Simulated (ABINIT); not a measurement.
# ZrS3 (P2_1/m) in ABINIT: further runs

The runs below take ZrS3 through single point, relaxation of cell and atoms, with LDA.

Everything below comes from runs of ABINIT 10.8.3 (patched build). Logs are shortened: lines on timing, memory, paths and dates and some standing lists are left out, and cuts for length are marked. The log counts tension as positive stress, the text compression.

## (1) Starting point

It takes space group P2_1/m (No. 11, monoclinic). The conventional cell has a = 5.178 Å, b = 3.652 Å, c = 9.198 Å, α = 90.00°, β = 97.42°, γ = 90.00°. Zr (site symmetry m) is surrounded by 8 S at 2.61 to 2.74 Å. Around S (site symmetry m) lie 1 S at 2.06 Å. S (site symmetry m) is surrounded by 4 Zr at 2.61 to 2.74 Å. S (site symmetry m) is surrounded by 1 S at 2.06 Å.

The cell comes from a database or a generator and needn't be the stable form of this composition.

## (2) Single point, LDA

Input file run.abi:

```
# Pseudopotentials
pp_dirpath "./"
pseudos "Zr.LDA_PW-JTH.xml, S.LDA_PW-JTH.xml"

# Structure
acell 3*1.0 Angstrom
rprim
     5.1784842734     0.0000000000     0.0000000000
     0.0000000000     3.6516246600     0.0000000000
    -1.1882176588     0.0000000000     9.1208161970
ntypat 2
znucl 40 16
natom 8
typat 1 1 2 2 2 2 2 2
xred
     0.7152415500     0.2500000000     0.3482132700
     0.2847584500     0.7500000000     0.6517867300
     0.4766156600     0.7500000000     0.1761873800
     0.5233843400     0.2500000000     0.8238126200
     0.7621364200     0.7500000000     0.5527937500
     0.2378635800     0.2500000000     0.4472062500
     0.1257356200     0.2500000000     0.8240944100
     0.8742643800     0.7500000000     0.1759055900
chkprim 0
chksymtnons 0
tolsym 1.0e-6

# Plane-wave basis
ecut 20.0
pawecutdg 40.0

# k points
kptopt 1
ngkpt 6 9 4
nshiftk 1
shiftk 0.0 0.0 0.0

# Exchange and correlation
ixc 7

# Bands and occupations
nband 36
occopt 3
tsmear 0.00183747

# SCF cycle
nstep 100
tolvrs 1.0e-9

# Output
iomode 3
prtwf 0
prteig 0
prtebands 0
prtden 1
prtvha 1
prtvclmb 1
prtpot 1
```

Potentials or basis: JTH PAW LDA v2.0.

Run with:

```sh
> abinit run.abi > log 2>&1
```

run.abo:

```text
.Version 10.8.3 of ABINIT
 Symmetries : space group P2_1/m (# 11); Bravais mP (primitive monocl.)
================================================================================
 Values of the parameters that define the memory need of the present run
     intxc =       0    ionmov =       0      iscf =      17    lmnmax =      18
     lnmax =       6     mgfft =      72  mpssoang =       3    mqgrid =    4908
     natom =       8  nloc_mem =       2    nspden =       1   nspinor =       1
    nsppol =       1      nsym =       4    n1xccc =       1    ntypat =       2
    occopt =       3   xclevel =       1
       mpw =        4994          nfft =       86400          nkpt =          70
 PAW method is used; the additional fine FFT grid is defined by:
   mgfftf=       100    nfftf =    240000
================================================================================
================================================================================

--------------------------------------------------------------------------------
------------- Echo of variables that govern the present computation ------------
--------------------------------------------------------------------------------
 -outvars: echo values of preprocessed input variables --------
            acell      1.8897261259E+00  1.8897261259E+00  1.8897261259E+00 Bohr
              amu      9.12240000E+01  3.20660000E+01
          chkprim           0
      chksymtnons           0
             ecut      2.00000000E+01 Hartree
                       outvar_i_n : Printing only first  50 k-points.
              ixc           7
                       outvar_i_n : Printing only first  50 k-points.
         kptrlatt        6    0    0      0    9    0      0    0    4
          kptrlen      5.87155021E+01
            natom           8
            nband          36
            ngfft          40      30      72
          ngfftdg          60      40     100
             nkpt          70
            nstep         100
             nsym           4
           ntypat           2
                       prtocc : prtvol=0, do not print more k-points.
           occopt           3
        pawecutdg      4.00000000E+01 Hartree
        prtebands           0
           prteig           0
           prtpot           1
         prtvclmb           1
           prtvha           1
            prtwf           0
            rprim      5.1784842734E+00  0.0000000000E+00  0.0000000000E+00
                       0.0000000000E+00  3.6516246600E+00  0.0000000000E+00
                      -1.1882176588E+00  0.0000000000E+00  9.1208161970E+00
          spgroup          11
           tolsym      1.00000000E-06
           tolvrs      1.00000000E-09
           tsmear      1.83747000E-03 Hartree
            typat      1  1  2  2  2  2  2  2
[... 233 lines left out ...]
   2.00000    2.00000    2.00000    2.00000    2.00000    2.00000    2.00000    2.00000
   2.00000    2.00000    2.00000    2.00000    2.00000    2.00000    2.00000    2.00000
   2.00000    2.00000    2.00000    2.00000    2.00000    2.00000    2.00000    2.00000
   2.00000    2.00000    2.00000    2.00000    2.00000    1.99997    0.00003    0.00000
   0.00000    0.00000    0.00000    0.00000
 prteigrs : prtvol=0 or 1, do not print more k-points.

--- !EnergyTerms
iteration_state     : {dtset: 1, }
comment             : Components of total free energy in Hartree
kinetic             :  5.05380113223568E+01
hartree             :  4.28643506982910E+01
xc                  : -3.53646495506578E+01
Ewald energy        : -1.10156865643399E+02
psp_core            :  2.46658771391290E+00
local_psp           : -1.42659651563788E+02
PAW spherical_terms :  3.43709403780560E+01
internal            : -1.57941276645228E+02
'-kT*entropy'       : -9.29253054606449E-08
total_energy        : -1.57941276738153E+02
total_energy_eV     : -4.29780108550527E+03
...

--- !EnergyTermsDC
iteration_state     : {dtset: 1, }
comment             : '"Double-counting" decomposition of free energy'
band_energy         : -1.47401896078544E+01
Ewald energy        : -1.10156865643399E+02
psp_core            :  2.46658771391290E+00
xc_dc               : -4.03811520770265E+01
PAW spherical_terms :  4.87034576424778E+00
internal            : -1.57941273850119E+02
'-kT*entropy'       : -9.29253054606449E-08
total_energy_dc     : -1.57941273943044E+02
total_energy_dc_eV  : -4.29780100944647E+03
...

--- !EnergyTermsWithPAWCore
iteration_state     : {dtset: 1, }
comment             : 'Components of total free energy, including PAW core contributions'
Total energy        : -9.57818784673348E+03
Total energy DC     : -9.57818784393837E+03
Total energy (eV)   : -2.60635769034026E+05
Total energy DC (eV): -2.60635768957967E+05
...

 Cartesian components of stress tensor (hartree/bohr^3)
  sigma(1 1)=  1.42570847E-04  sigma(3 2)=  0.00000000E+00
  sigma(2 2)=  1.77712477E-04  sigma(3 1)= -8.49963296E-07
  sigma(3 3)=  1.48438116E-04  sigma(2 1)=  0.00000000E+00

-Cartesian components of stress tensor (GPa)         [Pressure= -4.5968E+00 GPa]
- sigma(1 1)=  4.19457913E+00  sigma(3 2)=  0.00000000E+00
- sigma(2 2)=  5.22848160E+00  sigma(3 1)= -2.50067835E-02
- sigma(3 3)=  4.36720015E+00  sigma(2 1)=  0.00000000E+00

== END DATASET(S) ==============================================================
================================================================================

 -outvars: echo values of variables after computation  --------
            acell      1.8897261259E+00  1.8897261259E+00  1.8897261259E+00 Bohr
           etotal     -1.5794127394E+02
            fcart      5.8200351854E-05 -5.7159107548E-32  4.1178930816E-04
                      -5.8200351854E-05 -5.7159107548E-32 -4.1178930816E-04
                      -2.6104883028E-03 -3.7153419906E-30  4.7692650771E-03
                       2.6104883028E-03  3.6010237755E-30 -4.7692650771E-03
                       1.0325967535E-04  8.5738661322E-31 -1.2667750802E-03
                      -1.0325967535E-04 -5.1443196793E-31  1.2667750802E-03
                      -2.6032099292E-03 -5.7159107548E-32 -5.3330150464E-03
                       2.6032099292E-03 -5.7159107548E-32  5.3330150464E-03
            rprim      5.1784842734E+00  0.0000000000E+00  0.0000000000E+00
                       0.0000000000E+00  3.6516246600E+00  0.0000000000E+00
                      -1.1882176588E+00  0.0000000000E+00  9.1208161970E+00
           strten      1.4257084695E-04  1.7771247734E-04  1.4843811618E-04
                       0.0000000000E+00 -8.4996329650E-07  0.0000000000E+00
           xangst      3.2901139619E+00  9.1290616500E-01  3.1759892330E+00
                       7.0015265269E-01  2.7387184950E+00  5.9448269640E+00
                       2.2587977436E+00  2.7387184950E+00  1.6069727092E+00
                       1.7314688710E+00  9.1290616500E-01  7.5138434878E+00
                       3.2898721697E+00  2.7387184950E+00  5.0419301886E+00
                       7.0039444487E-01  9.1290616500E-01  4.0788860084E+00
                      -3.2808359970E-01  9.1290616500E-01  7.5164136426E+00
                       4.3183502143E+00  2.7387184950E+00  1.6044025544E+00
             xred      7.1524155000E-01  2.5000000000E-01  3.4821327000E-01
                       2.8475845000E-01  7.5000000000E-01  6.5178673000E-01
                       4.7661566000E-01  7.5000000000E-01  1.7618738000E-01
                       5.2338434000E-01  2.5000000000E-01  8.2381262000E-01
                       7.6213642000E-01  7.5000000000E-01  5.5279375000E-01
                       2.3786358000E-01  2.5000000000E-01  4.4720625000E-01
                       1.2573562000E-01  2.5000000000E-01  8.2409441000E-01
                       8.7426438000E-01  7.5000000000E-01  1.7590559000E-01
 Calculation completed.
```

Run time: 17 min. Hardware: 1 thread of Intel Xeon at 2.70GHz, shared host; peak memory 0.42 GiB.

Results:

```yaml
Free_energy: -4297.8010 eV
Pressure: -4.6 GPa
Largest_force: 0.305 eV/Å
Band_gap_on_the_k_mesh: 1.01 eV, indirect (least direct gap 1.06 eV)
Valence_electrons_inside_the_program's_atomic_spheres: Zr 8.95; S 3.57, 3.59
```

Forces in eV/Å, atoms in the order of the input:
```
Zr   0.003  0.000  0.021
Zr  -0.003  0.000 -0.021
S   -0.134  0.000  0.245
S    0.134  0.000 -0.245
S    0.005  0.000 -0.065
S   -0.005  0.000  0.065
S   -0.134  0.000 -0.274
S    0.134  0.000  0.274
```

Stress tensor (GPa, compression positive):
```
-4.19  0.00  0.03
 0.00 -5.23  0.00
 0.03  0.00 -4.37
```

Levels at points of the mesh, in eV from the valence-band top:
```csv
k point,band 26,band 27,band 28,band 29,band 30,band 31,band 32,band 33,band 34,band 35
"(0.00, 0.00, 0.00)",-0.45,-0.40,-0.32,-0.11,-0.03,1.09,1.48,3.30,3.40,3.68
"(0.50, 0.00, 0.00)",-1.58,-0.54,-0.19,-0.15,-0.14,1.37,1.49,1.64,1.79,2.85
"(0.00, 0.00, 0.50)",-0.44,-0.34,-0.29,-0.16,-0.05,1.01,1.59,3.28,3.42,3.58
"(0.50, 0.00, 0.50)",-1.55,-0.96,-0.47,-0.24,-0.22,1.39,1.49,1.67,1.82,2.86
```

Caveat: an odd mesh through Γ misses points on the zone boundary, where band edges often lie. LDA gaps usually lie below the measured ones, often by a third to a half.

## (3) Relaxation of cell and atoms, LDA

Edit run.abi of step 2 so:

```diff
@@ -5,7 +5,7 @@
 # Structure
-acell 3*1.0 Angstrom
+acell 5.1784842734 3.65162466 9.1978883068 Angstrom
 rprim
-     5.1784842734     0.0000000000     0.0000000000
-     0.0000000000     3.6516246600     0.0000000000
-    -1.1882176588     0.0000000000     9.1208161970
+     1.0000000000     0.0000000000     0.0000000000
+     0.0000000000     1.0000000000     0.0000000000
+    -0.1291837451     0.0000000000     0.9916206734
 ntypat 2
@@ -30,2 +30,3 @@
 pawecutdg 40.0
+pawovlp -1
 
@@ -33,3 +34,3 @@
 kptopt 1
-ngkpt 6 9 4
+ngkpt 4 5 2
 nshiftk 1
@@ -52,7 +53,12 @@
 prtwf 0
+prtden 0
 prteig 0
 prtebands 0
-prtden 1
-prtvha 1
-prtvclmb 1
-prtpot 1
+
+# Relaxation
+ionmov 2
+ntime 60
+tolmxf 0.0002
+optcell 2
+dilatmx 1.08
+ecutsm 0.5
```

Potentials or basis: JTH PAW LDA v2.0.

Run with:

```sh
> mpirun --bind-to none -np 4 abinit run.abi > log 2>&1
```

It took 24 min on 4 MPI ranks of Arm Neoverse V1, shared host; peak memory 0.72 GiB.

Results (log left out):

```yaml
Free_energy: -4297.9733 eV
Relaxed_volume: 19.65 Å³/atom
Relaxed_cell: a = 5.025 Å, b = 3.582 Å, c = 8.801 Å, α = 90.00°, β = 97.17°, γ = 90.00°
Space_group_after_relaxing_to_0.05_Å: P2_1/m (No. 11)
Energy_gained_by_relaxing: 23.7 meV/atom
Ionic_steps: 33
Pressure_after_relaxing: 0.0 GPa
Largest_force_after_relaxing: 0.006 eV/Å
Band_gap_on_the_k_mesh: 0.88 eV, indirect (least direct gap 1.02 eV)
Valence_electrons_inside_the_program's_atomic_spheres: Zr 9.01; S 3.58, 3.63
```

Forces on the atoms (eV/Å):
```
Zr  -0.004  0.000  0.002
Zr   0.004  0.000 -0.002
S    0.002  0.000  0.002
S   -0.002  0.000 -0.002
S   -0.001  0.000  0.000
S    0.001  0.000  0.000
S   -0.005  0.000  0.003
S    0.005  0.000 -0.003
```

Step by step:
```tsv
step	energy change (eV)	largest force (eV/Å)	pressure (GPa)	volume (Å³)
1	0.0000	0.3069	-4.43	172.47
2	-0.0595	0.3129	-3.23	170.15
3	-0.1380	0.4586	0.27	163.53
4	-0.1469	0.3388	0.20	163.14
5	-0.1648	0.1335	-0.13	161.93
6	-0.1677	0.1223	-0.15	161.60
7	-0.1708	0.1004	-0.11	161.17
8	-0.1717	0.0714	-0.07	161.09
9	-0.1725	0.0816	-0.02	161.01
10	-0.1739	0.1224	0.04	160.81
11	-0.1770	0.1759	0.10	160.23
12	-0.1809	0.1887	0.13	159.26
13	-0.1838	0.1825	0.06	158.61
14	-0.1855	0.1064	-0.04	158.37
15	-0.1861	0.0734	-0.07	158.29
16	-0.1868	0.0754	-0.07	158.16
17	-0.1874	0.0649	-0.04	158.00
18	-0.1880	0.0738	0.00	157.83
19	-0.1884	0.0618	0.04	157.62
20	-0.1889	0.0535	0.06	157.34
21	-0.1892	0.0415	0.04	157.29
22	-0.1894	0.0187	0.01	157.32
23	-0.1894	0.0151	0.00	157.34
24	-0.1894	0.0149	-0.01	157.35
25	-0.1895	0.0179	-0.01	157.35
26	-0.1895	0.0230	-0.02	157.34
27	-0.1896	0.0219	-0.02	157.32
28	-0.1897	0.0130	-0.01	157.28
29	-0.1898	0.0079	0.00	157.24
30	-0.1898	0.0121	0.01	157.22
31	-0.1898	0.0159	0.01	157.21
32	-0.1899	0.0127	0.01	157.20
33	-0.1899	0.0058	0.00	157.21
```

Final structure:
```yaml
crystal:
  lattice:
    - [5.02529, 0.00000, 0.01560]
    - [0.00000, 3.58242, 0.00000]
    - [-1.12559, 0.00000, 8.72904]
  atoms:
    - { symbol: Zr, position: [0.71563, 0.25000, 0.34320] }
    - { symbol: Zr, position: [0.28437, 0.75000, 0.65680] }
    - { symbol: S, position: [0.46771, 0.75000, 0.16901] }
    - { symbol: S, position: [0.53229, 0.25000, 0.83099] }
    - { symbol: S, position: [0.76267, 0.75000, 0.55596] }
    - { symbol: S, position: [0.23733, 0.25000, 0.44404] }
    - { symbol: S, position: [0.12062, 0.25000, 0.83517] }
    - { symbol: S, position: [0.87938, 0.75000, 0.16483] }
```

Levels at points of the mesh, in eV from the valence-band top:
| k point | band 28 | band 29 | band 30 | band 31 | band 32 | band 33 |
| --- | --- | --- | --- | --- | --- | --- |
| (0.00, 0.00, 0.00) | -0.44 | -0.14 | -0.06 | 0.96 | 1.44 | 3.43 |
| (0.50, 0.00, 0.00) | -0.29 | -0.19 | -0.17 | 1.06 | 1.43 | 1.47 |
| (0.00, 0.00, 0.50) | -0.39 | -0.19 | -0.16 | 0.88 | 1.54 | 3.46 |
| (0.50, 0.00, 0.50) | -0.57 | -0.37 | -0.33 | 1.09 | 1.34 | 1.51 |

Caveat: an odd mesh through Γ misses points on the zone boundary, where band edges often lie. A hybrid or GW would open this gap; LDA tends to underestimate it.
